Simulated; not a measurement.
# CaNiN (P4_2/mmc): reference runs

Reference runs on CaNiN: the cell as given and a disturbed copy.

Everything below comes from runs of the program. Logs are shortened: lines on timing, memory, paths and dates and some standing lists are left out, and cuts for length are marked.

**1. Starting point**

Symmetry: P4_2/mmc, No. 131, tetragonal system. The conventional cell has a = 3.581 Å, b = 3.581 Å, c = 7.010 Å, α = 90.00°, β = 90.00°, γ = 90.00°. Around Ni (site symmetry mmm) lie 2 N at 1.79 Å. Ca (site symmetry -4m2) is surrounded by 4 N at 2.51 Å. Around N (site symmetry mmm) lie 2 Ni at 1.79 Å.

**2. Single point, PBE, collinear spin, ferromagnetic start**

Contents of input.yaml:

```yaml
crystal:
  lattice:
    - [3.5809, 0.0, 0.0]
    - [0.0, 3.5809, 0.0]
    - [0.0, 0.0, 7.0096]
  atoms:
    - { symbol: Ni, position: [0.5, 0.5, 0.5], spin: 1.0 }
    - { symbol: Ni, position: [0.5, 0.5, 0.0], spin: 1.0 }
    - { symbol: Ca, position: [0.0, 0.0, 0.75] }
    - { symbol: Ca, position: [0.0, 0.0, 0.25] }
    - { symbol: "N", position: [0.5, 0.0, 0.5] }
    - { symbol: "N", position: [0.0, 0.5, 0.0] }
hamiltonian:
  xc: pbe
  pseudopotentials: { kind: paw }
magnetization:
  spin_polarized: true
kpoints:
  mp_grid: { grid: [8, 8, 4] }
scf:
  occupations: { method: fermi_dirac, width: 0.05 }
output:
  forces: true
  stress: true
  eigenvalues: true
```

Potentials or basis: built-in PAW.

Command:

```sh
> dft run input.yaml --threads 2 --pin off --max-ram 5120MiB --backend cpu --events-out ev --progress --plain --runs-dir out
```

The log of the run:

```text
Warning: RAYON_NUM_THREADS=2 ignored (pool sized by the plan → 2); use --threads N
Engine: dft, x86_64-unknown-linux-gnu
Pseudopotentials: kind: paw
Pseudopotential: Ni, paw, valence charge 18, recommended cutoff 420 eV (normal), Ni.paw
Pseudopotential: Ca, paw, valence charge 10, recommended cutoff 420 eV (normal), Ca.paw
Pseudopotential: N, paw, valence charge 5, recommended cutoff 420 eV (normal), N.paw
Functional definition: PBE
  parameter kappa = 0.804
  parameter beta = 0.06672455060314922
  exchange = pbe_x(kappa = kappa, mu = beta*pi^2/3)
  correlation = pbe_c(beta = beta)
Crystal: 6 atoms, lattice volume = 89.883 Å³
Basis set: ecut = 420 eV, 1747 PW (Γ), exchange–correlation on 48×48×96 points (8 copies of the dense FFT grid, shifted against one another)
Bands: 41, of which v1, the nominal top of the filled ones, is band 33 counted from 1 (32 counted from 0)
Symmetry: 16 space group operations
Space group: P42/mmc (ITA 131), of the structure as read, at distance tolerance 4.5e-5 Å
Magnetic group: BNS 131.435 (UNI 1095), of the structure as read, at distance tolerance 4.5e-5 Å
k-points: 45 of 256
Non-local potential: Ni, projectors of the file, l = 0: 3, l = 1: 2, l = 2: 3, l = 3: 1
Non-local potential: Ca, projectors of the file, l = 0: 3, l = 1: 2, l = 2: 2
Non-local potential: N, projectors of the file, l = 0: 2, l = 1: 2, l = 2: 1
PAW form: soft (Blöchl's): semilocal exchange-correlation on the pseudo side does not see the compensation charge
PAW one-centre angular grid: Ni, 590 points (default); XC on 64 Gauss nodes
PAW one-centre angular grid: Ca, 110 points (default); XC on 64 Gauss nodes
PAW one-centre angular grid: N, 110 points (default); XC on 64 Gauss nodes
Initial density: superposition of atomic densities (chi_scale 0.1, normalization cell, long waves kept (reshape's long-wave potential 0.00 eV rms))
Starting moments: Σ|m| = 2 μB on 2 of 6 sites
Initial wavefunctions: pseudopotential atomic-orbital guess
Functional: x = pbe(κ = 0.804, μ = 0.2195149727645171), c = pbe(β = 0.06672455060314922)
SCF iter   1: F=—  HF=-16086.380237 eV  |F-HF|=—  |Δ(HF+E_count)|=         —  Δρ=1.00e-1 (↑1.00e-1 ↓4.17e-2)  dr2=1.06e1  dr2_m=1.73e0  M=0.512 μB ∫|m|=0.779 μB  β_m=0.30  ethr=3.10e-3  ⟨swp⟩=9.2  Hψ=17260  notcnv=0
Mixer restart at iter 1: flushing history
preconditioner: auto → Kerker (q_TF=auto, 2.591 Å⁻¹)  [metal: Δε(μ)=0.020 eV  Ē_g=11.501 eV  σ=0.050 eV  W_gap=0.10  n_scr=28 (ndim 8)  ℏωp=26.6 eV  f_vac=0.000  D(μ)=3.38/eV (n_scr^D=28)]
spin=Collinear: Kerker preconditioning applied to the charge; magnetization (m = ρ↑ − ρ↓) channel mixes plain (no charge-response kernel on spin).
SCF iter   2: F=—  HF=-16082.970038 eV  |F-HF|=—  |Δ(HF+E_count)|=    3.41e0  Δρ=5.55e-2 (↑3.23e-2 ↓5.55e-2)  dr2=1.75e0  dr2_m=9.62e-1  M=0.549 μB ∫|m|=0.709 μB  β_m=0.35  ethr=3.10e-3  ⟨swp⟩=3.5  Hψ=8354  notcnv=0  defer=112
SCF iter   3: F=—  HF=-16083.774934 eV  |F-HF|=—  |Δ(HF+E_count)|=   8.05e-1  Δρ=3.56e-2 (↑2.51e-2 ↓3.56e-2)  dr2=7.71e-1  dr2_m=5.07e-1  M=0.523 μB ∫|m|=0.667 μB  β_m=0.66  ethr=2.65e-3  ⟨swp⟩=2.6  Hψ=5555  notcnv=0  defer=156
SCF iter   4: F=—  HF=-16085.066044 eV  |F-HF|=—  |Δ(HF+E_count)|=    1.29e0  Δρ=2.90e-2 (↑1.12e-2 ↓2.90e-2)  dr2=1.10e0  dr2_m=7.26e-2  M=0.413 μB ∫|m|=0.499 μB  β_m=0.77  ethr=1.17e-3  ⟨swp⟩=3.1  Hψ=6992  notcnv=0  defer=178
SCF iter   5: F=—  HF=-16085.163680 eV  |F-HF|=—  |Δ(HF+E_count)|=   9.76e-2  Δρ=4.91e-3 (↑4.51e-3 ↓4.91e-3)  dr2=8.56e-2  dr2_m=3.64e-4  M=0.371 μB ∫|m|=0.434 μB  β_m=0.70  ethr=1.17e-3  ⟨swp⟩=3.0  Hψ=6093  notcnv=0  defer=180
SCF iter   6: F=—  HF=-16085.158268 eV  |F-HF|=—  |Δ(HF+E_count)|=   5.41e-3  Δρ=4.07e-3 (↑4.07e-3 ↓3.82e-3)  dr2=2.79e-2  dr2_m=5.92e-5  M=0.347 μB ∫|m|=0.410 μB  β_m=0.85  ethr=1.30e-4  ⟨swp⟩=2.5  Hψ=6320  notcnv=0  defer=191
SCF iter   7: F=—  HF=-16085.166887 eV  |F-HF|=—  |Δ(HF+E_count)|=   8.62e-3  Δρ=9.13e-4 (↑6.51e-4 ↓9.13e-4)  dr2=8.43e-4  dr2_m=3.44e-4  M=0.337 μB ∫|m|=0.395 μB  β_m=0.86  ethr=4.23e-5  ⟨swp⟩=2.0  Hψ=5547  notcnv=0  defer=191
SCF iter   8: F=—  HF=-16085.167054 eV  |F-HF|=—  |Δ(HF+E_count)|=   1.67e-4  Δρ=5.02e-4 (↑5.02e-4 ↓4.03e-4)  dr2=8.77e-5  dr2_m=1.52e-4  M=0.321 μB ∫|m|=0.375 μB  β_m=0.93  ethr=1.28e-6  ⟨swp⟩=2.0  Hψ=5487  notcnv=0  defer=191
SCF iter   9: F=—  HF=-16085.167135 eV  |F-HF|=—  |Δ(HF+E_count)|=   8.08e-5  Δρ=5.46e-4 (↑5.46e-4 ↓1.60e-4)  dr2=2.88e-4  dr2_m=5.70e-5  M=0.305 μB ∫|m|=0.355 μB  β_m=0.97  ethr=1.33e-7  ⟨swp⟩=2.0  Hψ=5731  notcnv=0  defer=191
SCF iter  10: F=—  HF=-16085.167168 eV  |F-HF|=—  |Δ(HF+E_count)|=   3.31e-5  Δρ=2.04e-4 (↑2.04e-4 ↓1.66e-4)  dr2=2.29e-5  dr2_m=2.50e-5  M=0.277 μB ∫|m|=0.322 μB  β_m=0.98  ethr=1.33e-7  ⟨swp⟩=2.0  Hψ=5890  notcnv=0  defer=191
SCF iter  11: F=—  HF=-16085.167524 eV  |F-HF|=—  |Δ(HF+E_count)|=   3.56e-4  Δρ=2.12e-4 (↑1.12e-4 ↓2.12e-4)  dr2=7.43e-5  dr2_m=2.30e-6  M=0.247 μB ∫|m|=0.285 μB  β_m=0.98  ethr=3.47e-8  ⟨swp⟩=2.0  Hψ=6623  notcnv=0  defer=191
SCF iter  12: F=—  HF=-16085.167517 eV  |F-HF|=—  |Δ(HF+E_count)|=   7.36e-6  Δρ=8.10e-5 (↑8.10e-5 ↓7.33e-5)  dr2=1.54e-5  dr2_m=3.14e-8  M=0.241 μB ∫|m|=0.279 μB  β_m=0.96  ethr=3.47e-8  ⟨swp⟩=2.0  Hψ=5907  notcnv=0  defer=191
SCF iter  13: F=—  HF=-16085.167517 eV  |F-HF|=—  |Δ(HF+E_count)|=   3.24e-7  Δρ=7.66e-6 (↑6.73e-6 ↓7.66e-6)  dr2=1.89e-7  dr2_m=3.12e-9  M=0.239 μB ∫|m|=0.276 μB  β_m=0.98  ethr=2.33e-8  ⟨swp⟩=2.0  Hψ=4912  notcnv=0  defer=191
SCF iter  14: F=—  HF=-16085.167517 eV  |F-HF|=—  |Δ(HF+E_count)|=   4.59e-8  Δρ=4.41e-6 (↑4.24e-6 ↓4.41e-6)  dr2=6.54e-8  dr2_m=7.31e-11  M=0.238 μB ∫|m|=0.275 μB  β_m=0.89  ethr=2.86e-10  ⟨swp⟩=2.0  Hψ=5725  notcnv=0  defer=191
SCF iter  15: F=-16085.167517 eV  HF=-16085.167517 eV  |F-HF|=3.25e-8  |Δ(HF+E_count)|=  5.49e-10  Δρ=3.55e-6 (↑3.49e-6 ↓3.55e-6)  dr2=3.84e-8  dr2_m=5.99e-12  M=0.238 μB ∫|m|=0.275 μB  ethr=9.91e-11  ⟨swp⟩=8.9  Hψ=14872  notcnv=0
SCF 1 converged in 15 iterations: F = -16085.167517 eV  dr2 = 3.84e-8
SCF converged after 15 iterations
Magnetization: 0.2378 μB (33.1189 up, 32.8811 down)
Absolute magnetization: 0.2756 μB (∫|ρ↑−ρ↓|, with the PAW one-centre terms)
Spin contamination: 0.0017 ħ² per cell (⟨S²⟩ above its minimum at these occupations)
Per-site moments (μB) at R_I (Å): [(0.08399512978167194, 0.7385606250000001), (0.08399512978167176, 0.7385606250000001), (0.001133959754054392, 1.0334435664444337), (0.0011339597540543811, 1.033443566444434), (0.026149234210574333, 0.7385606250000001), (0.026149234210574572, 0.7385606250000001)]
Free energy (F): -16085.167517 eV
Harris-Foulkes:  -16085.167517 eV  (|F-HF|=3.25e-8)
Internal energy: -16085.135120 eV  (E = F + TS)
E sigma→0 (E₀):  -16085.151318 eV
Entropy (-TS):   -0.032398 eV (-5.400 meV/atom)
Fermi energy:    10.463301 eV
--- Per-component energies (eV) ---
  E_band       = -1041.896778
  E_kinetic    = 1381.174943
  E_local      = -11039.094416  (includes V_loc(G=0)·N_el)
  E_nonlocal   = 1486.704242
  E_hartree    = 4528.206307
  E_xc         = -564.905769
  E_vxc        = -714.640241  (∫ρ·V_xc dr)
  E_paw        = -5227.439500  (= ΣΔE_a)
  E_vpaw       = -1212.432945  (= ΣTr[D̂ρ^β])
  E_aug_tail   = 0.001168  (compensation charges beyond the density's cutoff)
  E_ewald      = -6649.782095
  E_smearing   = -0.032398  (= −TS)
  E_closure    = -0.000000  (closes the sum)
  Σ components = -16085.167517   (vs F -16085.167517, Δ=0.00e0)
--- Forces (eV/Å), atoms counted from 1 ---
  atom   1  Ni     0.00000000    -0.00000000    -0.00000000
  atom   2  Ni     0.00000000    -0.00000000    -0.00000000
  atom   3  Ca     0.00000000     0.00000000     0.00000000
  atom   4  Ca    -0.00000000     0.00000000    -0.00000000
  atom   5  N      0.00000000    -0.00000000    -0.00000000
  atom   6  N      0.00000000    -0.00000000     0.00000000
  max |Σ_I F_I| component: 2.93e-28 eV/Å
--- Stress (GPa, compression-positive) ---
       -1.850112       0.000000      -0.000000
        0.000000      -1.850112      -0.000000
       -0.000000      -0.000000       0.771630
  P = ⅓ Tr σ = -0.9762 GPa (-9.762 kbar)
--- Band table (eV; the first three rows and the last of 90) ---
  k-point 0 ↑: bands = ["-92.9903", "-92.9903", "-53.9825", "-53.9825", "-53.1082", "-53.1082", "-53.0605", "-53.0591", "-29.6810", "-29.6574", "-11.0009", "-10.6836", "-10.6836", "-10.6492", "-10.6492", "-10.6099", "-4.4691", "-3.9771", "5.9815", "6.7901", "7.2152", "7.2152", "7.5724", "7.8409", "7.8409", "7.9015", "8.2968", "8.2968", "8.3301", "8.3924", "8.4387", "8.9906", "8.9906", "9.2473", "11.8406", "12.1849", "13.0773", "13.5972", "14.2454", "16.0731", "16.0731"]
  k-point 1 ↑: bands = ["-92.9903", "-92.9903", "-53.9825", "-53.9825", "-53.1082", "-53.1082", "-53.0603", "-53.0593", "-29.6776", "-29.6609", "-10.9468", "-10.6791", "-10.6791", "-10.6706", "-10.6538", "-10.6538", "-4.3941", "-4.0466", "6.0169", "6.5053", "7.2415", "7.2415", "7.8083", "7.8083", "7.8921", "7.9855", "8.3043", "8.3043", "8.3391", "8.3832", "8.4937", "8.9874", "8.9874", "9.1280", "11.9339", "12.3232", "12.7627", "13.3227", "14.4902", "15.8690", "15.8690"]
  k-point 2 ↑: bands = ["-92.9903", "-92.9903", "-53.9825", "-53.9825", "-53.1082", "-53.1082", "-53.0598", "-53.0598", "-29.6692", "-29.6692", "-10.8120", "-10.8120", "-10.6713", "-10.6713", "-10.6616", "-10.6616", "-4.2176", "-4.2176", "6.1767", "6.1767", "7.2712", "7.2712", "7.7732", "7.7732", "8.0893", "8.0893", "8.3114", "8.3114", "8.3611", "8.3611", "8.7910", "8.7910", "8.9842", "8.9842", "12.2451", "12.2451", "12.7548", "12.7548", "15.2291", "15.2291", "15.7350"]
  k-point 44 ↓: bands = ["-92.8803", "-92.8803", "-53.8443", "-53.8443", "-53.0385", "-53.0385", "-52.9493", "-52.9493", "-29.6349", "-29.6349", "-10.9043", "-10.9043", "-10.8526", "-10.8526", "-10.6901", "-10.6901", "-3.2242", "-3.2242", "3.9225", "3.9225", "5.6848", "5.6848", "6.0950", "6.0950", "8.4461", "8.4461", "8.8036", "8.8036", "9.4666", "9.4666", "10.7487", "10.7487", "10.8228", "10.8228", "11.1629", "11.1629", "13.4620", "13.4620", "15.7359", "15.7359", "16.3131"]
```

Run time: 23 s. Hardware: 2 threads of Intel Xeon at 2.70GHz, shared host; peak memory 0.56 GiB.

What came out:

* Free energy: -16085.1675 eV
* Pressure: -1.0 GPa
* Band gap on the k mesh: none (metal or under the smearing width)
* Net moment: 0.24 μB per cell
* Absolute moment: 0.28 μB per cell
* Site moments: Ni +0.08; Ca +0.00; N +0.03 μB

Levels at points of the mesh, in eV from the Fermi level:
Spin up:
```tsv
k point	band 31	band 32	band 33	band 34	band 35	band 36
(0.00, 0.00, 0.00)	-2.02	-1.47	-1.47	-1.22	1.38	1.72
(0.00, 0.00, -0.50)	-1.67	-1.67	-1.48	-1.48	1.78	1.78
(0.00, -0.50, 0.00)	-1.36	-1.09	0.24	0.48	1.55	1.92
(0.00, -0.50, -0.50)	-1.48	-1.30	0.11	0.48	1.99	2.72
(-0.50, -0.50, 0.00)	0.01	0.22	0.39	0.39	0.41	0.51
(-0.50, -0.50, -0.50)	0.20	0.20	0.28	0.28	0.64	0.64
```
Spin down:
```
              k point  band 29  band 30  band 31  band 32  band 33  band 34  band 35  band 36  band 37  band 38
   (0.00, 0.00, 0.00)    -2.01    -1.97    -1.97    -1.41    -1.41    -1.16     1.41     1.74     2.65     3.15
  (0.00, 0.00, -0.50)    -1.99    -1.99    -1.62    -1.62    -1.42    -1.42     1.81     1.81     2.31     2.31
  (0.00, -0.50, 0.00)    -1.68    -1.41    -1.30    -1.03     0.38     0.57     1.56     1.92     4.13     4.29
 (0.00, -0.50, -0.50)    -1.77    -1.43    -1.42    -1.24     0.25     0.57     1.99     2.74     2.90     3.98
 (-0.50, -0.50, 0.00)    -1.03    -0.22     0.10     0.21     0.50     0.50     0.50     0.54     0.54     5.17
(-0.50, -0.50, -0.50)    -1.00    -1.00     0.29     0.29     0.36     0.36     0.70     0.70     3.00     3.00
```

With open d or f shells a metallic result of PBE can be an artefact of self-interaction; +U or a hybrid may open a gap.

**3. Single point, PBE, collinear spin, ferromagnetic start (atoms moved at random, drawn with an rms of 0.05 Å)**

Contents of input.yaml:

```yaml
crystal:
  lattice:
    - [3.5809, 0.0, 0.0]
    - [0.0, 3.5809, 0.0]
    - [0.0, 0.0, 7.0096]
  atoms:
    - { symbol: Ni, position: [0.499088, 0.504976, 0.505077], spin: 1.0 }
    - { symbol: Ni, position: [0.494305, 0.505378, 0.007711], spin: 1.0 }
    - { symbol: Ca, position: [0.007878, 0.010614, 0.754454] }
    - { symbol: Ca, position: [0.010696, 0.016314, 0.253868] }
    - { symbol: "N", position: [0.492783, 0.001444, 0.496416] }
    - { symbol: "N", position: [-0.000448, 0.484846, -0.00295] }
hamiltonian:
  xc: pbe
  pseudopotentials: { kind: paw }
magnetization:
  spin_polarized: true
kpoints:
  mp_grid: { grid: [8, 8, 4] }
scf:
  occupations: { method: fermi_dirac, width: 0.05 }
output:
  forces: true
  stress: true
  eigenvalues: true
  write_density: true
  write_potential: true
  elf: true
  volumetric_format: npy
```

Potentials or basis: built-in PAW.

Command:

```sh
> dft run input.yaml --threads 2 --pin off --max-ram 5120MiB --backend cpu --events-out ev --progress --plain --runs-dir out
```

The log of the run:

```text
Warning: RAYON_NUM_THREADS=2 ignored (pool sized by the plan → 2); use --threads N
[... 10 set-up lines as earlier in the session ...]
Crystal: 6 atoms, lattice volume = 89.883 Å³
Basis set: ecut = 420 eV, 1747 PW (Γ), exchange–correlation on 48×48×96 points (8 copies of the dense FFT grid, shifted against one another)
Bands: 41, of which v1, the nominal top of the filled ones, is band 33 counted from 1 (32 counted from 0)
Symmetry: 1 space group operations
Space group: P1 (ITA 1), of the structure as read, at distance tolerance 4.5e-5 Å
Magnetic group: BNS 1.1 (UNI 1), of the structure as read, at distance tolerance 4.5e-5 Å
k-points: 132 of 256 (time reversal used)
[... 8 set-up lines as earlier in the session ...]
Starting moments: Σ|m| = 2 μB on 2 of 6 sites
[... 2 set-up lines as earlier in the session ...]
SCF iter   1: F=—  HF=-16086.285007 eV  |F-HF|=—  |Δ(HF+E_count)|=         —  Δρ=9.91e-2 (↑9.91e-2 ↓4.16e-2)  dr2=1.06e1  dr2_m=1.67e0  M=0.537 μB ∫|m|=0.801 μB  β_m=0.30  ethr=3.10e-3  ⟨swp⟩=9.0  Hψ=50512  notcnv=0  defer=4
Mixer restart at iter 1: flushing history
[... 34 lines left out ...]
Free energy (F): -16085.075653 eV
Harris-Foulkes:  -16085.075653 eV  (|F-HF|=4.54e-9)
Internal energy: -16085.043082 eV  (E = F + TS)
E sigma→0 (E₀):  -16085.059367 eV
Entropy (-TS):   -0.032571 eV (-5.429 meV/atom)
Fermi energy:    10.441922 eV
--- Per-component energies (eV) ---
  E_band       = -1041.682013
  E_kinetic    = 1381.379585
  E_local      = -11039.855267  (includes V_loc(G=0)·N_el)
  E_nonlocal   = 1486.902650
  E_hartree    = 4528.598631
  E_xc         = -564.923524
  E_vxc        = -714.663862  (∫ρ·V_xc dr)
  E_paw        = -5227.561239  (= ΣΔE_a)
  E_vpaw       = -1212.647900  (= ΣTr[D̂ρ^β])
  E_aug_tail   = 0.001163  (compensation charges beyond the density's cutoff)
  E_ewald      = -6649.585081
  E_smearing   = -0.032571  (= −TS)
  E_closure    = -0.000000  (closes the sum)
  Σ components = -16085.075653   (vs F -16085.075653, Δ=0.00e0)
--- Forces (eV/Å), atoms counted from 1 ---
  atom   1  Ni    -0.05140900    -0.25272155    -0.35767812
  atom   2  Ni     0.60724683    -0.36716885    -0.46790655
  atom   3  Ca    -0.17210698    -0.24488710    -0.16558207
  atom   4  Ca    -0.26296533    -0.26375374    -0.10003419
  atom   5  N      0.34378733     0.33807143     0.54111007
  atom   6  N     -0.46455563     0.79045975     0.55009154
  max |Σ_I F_I| component: 2.78e-6 eV/Å
--- Stress (GPa, compression-positive) ---
       -1.537713       0.053795       0.197741
        0.053795      -1.705394      -0.050793
        0.197741      -0.050793       1.121523
  P = ⅓ Tr σ = -0.7072 GPa (-7.072 kbar)
--- Band table (eV; the first three rows and the last of 264) ---
  k-point 0 ↑: bands = ["-92.9922", "-92.9850", "-53.9820", "-53.9729", "-53.1134", "-53.1059", "-53.0613", "-53.0563", "-29.6809", "-29.6348", "-10.9978", "-10.6883", "-10.6790", "-10.6366", "-10.6265", "-10.6006", "-4.4606", "-3.9599", "5.9713", "6.7571", "7.0765", "7.1448", "7.5726", "7.6853", "7.7837", "8.0166", "8.3238", "8.3521", "8.3972", "8.4756", "8.5472", "8.9920", "9.0005", "9.2519", "11.8613", "12.1627", "13.0821", "13.5975", "14.2480", "16.0769", "16.1083"]
  k-point 1 ↑: bands = ["-92.9922", "-92.9850", "-53.9820", "-53.9729", "-53.1134", "-53.1059", "-53.0613", "-53.0564", "-29.6793", "-29.6363", "-10.9435", "-10.6863", "-10.6766", "-10.6607", "-10.6398", "-10.6287", "-4.3845", "-4.0305", "6.0065", "6.4870", "7.0936", "7.1663", "7.6705", "7.7700", "7.8962", "8.0692", "8.3294", "8.3563", "8.4012", "8.5174", "8.5492", "8.9884", "8.9958", "9.1353", "11.9492", "12.2868", "12.7949", "13.3306", "14.4816", "15.8794", "15.8952"]
  k-point 2 ↑: bands = ["-92.9922", "-92.9850", "-53.9820", "-53.9729", "-53.1134", "-53.1059", "-53.0612", "-53.0564", "-29.6776", "-29.6381", "-10.8227", "-10.7902", "-10.6833", "-10.6705", "-10.6446", "-10.6313", "-4.2138", "-4.1955", "6.1576", "6.1722", "7.1134", "7.1912", "7.6633", "7.7565", "8.0824", "8.1605", "8.3360", "8.3585", "8.4071", "8.5343", "8.7806", "8.8207", "8.9847", "9.0002", "12.2121", "12.2534", "12.7691", "12.7946", "15.1832", "15.2209", "15.7544"]
  k-point 131 ↓: bands = ["-92.8967", "-92.8669", "-53.8622", "-53.8248", "-53.0549", "-53.0296", "-52.9633", "-52.9391", "-29.6431", "-29.6037", "-10.9036", "-10.9009", "-10.8398", "-10.8379", "-10.7003", "-10.6662", "-3.2317", "-3.2155", "3.9289", "3.9691", "5.6792", "5.7174", "6.0989", "6.1329", "8.4306", "8.4525", "8.7913", "8.8079", "9.4537", "9.4658", "10.7024", "10.7233", "10.8094", "10.8309", "11.1338", "11.1495", "13.4475", "13.4702", "15.7106", "15.7344", "16.3239"]
```

rho_z.tsv:

```text
# z_ang	rho[e/angstrom^3]	rho_spin[e/angstrom^3]
# format = dft-planar-average/11
# lattice	3.580900000	0.000000000	0.000000000
# lattice	0.000000000	3.580900000	0.000000000
# lattice	0.000000000	0.000000000	7.009600000
# sites	6
# site	28	1.787184219	1.808268558	3.540387739
# site	28	1.770056774	1.809708080	0.054051026
# site	20	0.028210330	0.038007673	5.288420758
# site	20	0.038301306	0.058418803	1.779513133
# site	7	1.764606645	0.005170820	3.479677594
# site	7	-0.001604243	1.736185041	-0.020678320
0.000000	2.249925e0	1.098776e-2
0.146033	2.149949e0	1.133073e-2
0.292067	1.575153e0	9.703189e-3
0.438100	9.493354e-1	5.881143e-3
0.584133	5.357952e-1	2.834932e-3
0.730167	3.260697e-1	1.299245e-3
[... 40 lines left out ...]
6.717533	1.174579e0	7.300920e-3
6.863567	1.801289e0	9.996336e-3
```

It took 2.6 min on 2 threads of Intel Xeon at 2.70GHz, shared host; peak memory 0.87 GiB.

What came out:

```yaml
Free_energy: -16085.0757 eV
Pressure: -0.7 GPa
Largest_force: 1.069 eV/Å
Band_gap_on_the_k_mesh: none (metal or under the smearing width)
Net_moment: 0.23 μB per cell
Absolute_moment: 0.27 μB per cell
Site_moments: Ni +0.07, +0.09; Ca +0.00; N +0.02, +0.03 μB
```

Forces on the atoms (eV/Å):
```
Ni  -0.051 -0.253 -0.358
Ni   0.607 -0.367 -0.468
Ca  -0.172 -0.245 -0.166
Ca  -0.263 -0.264 -0.100
N    0.344  0.338  0.541
N   -0.465  0.790  0.550
```
